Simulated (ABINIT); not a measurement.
Here is an ABINIT 10.8.3 (patched build) calculation.

Contents of run.abi:

```
ndtset 7
getwfk -1
scalecart1 3*0.9795861087
scalecart2 3*0.9864848297
scalecart3 3*0.9932883884
scalecart4 3*1.0000000000
scalecart5 3*1.0066227096
scalecart6 3*1.0131594038
scalecart7 3*1.0196128224

pp_dirpath "./"
pseudos "Pt.GGA_PBE-JTH.xml, In.GGA_PBE-JTH.xml"

acell 3*1.0 Angstrom
rprim
     0.0000000000     3.1820000000     3.1820000000
     3.1820000000     0.0000000000     3.1820000000
     3.1820000000     3.1820000000     0.0000000000
ntypat 2
znucl 78 49
natom 3
typat 1 2 2
xred
     0.0000000000     0.0000000000     0.0000000000
     0.7500000000     0.7500000000     0.7500000000
     0.2500000000     0.2500000000     0.2500000000

ecut 22.0
pawecutdg 44.0
pawxcdev 0

kptopt 1
ngkpt 7 7 7
nshiftk 1
shiftk 0.0 0.0 0.0

ixc -116133

nband 22
occopt 3
tsmear 0.05 eV

nstep 100
tolvrs 1.0e-9

iomode 3
prtwf 1
prtden 0
prteig 0
prtebands 0
```

Potentials or basis: JTH PAW PBE v2.0.

Command:

```bash
$ abinit run.abi > log 2>&1
```

Estimate the equilibrium volume.

21.57 Å³/atom.

Predict the pressure derivative of the bulk modulus.

5.2.

Energy against volume, from the lowest point:
```tsv
volume (Å³/atom)	energy (meV/atom)
20.190	34.12
20.620	15.38
21.049	4.30
21.479	0.00
21.908	1.66
22.338	8.63
22.767	20.28
```

Caveat: pressures at fixed basis lie under the slope of the energies; the PAW data sets were made with another functional, which shifts forces and pressure a little. Spin-orbit coupling is left out, which matters for the levels of Pt.

The PBEsol equation of state behind this (3 atoms in its input) took 6.4 min on one thread of Arm Neoverse V1. The host was shared with other jobs, which can slow a run.
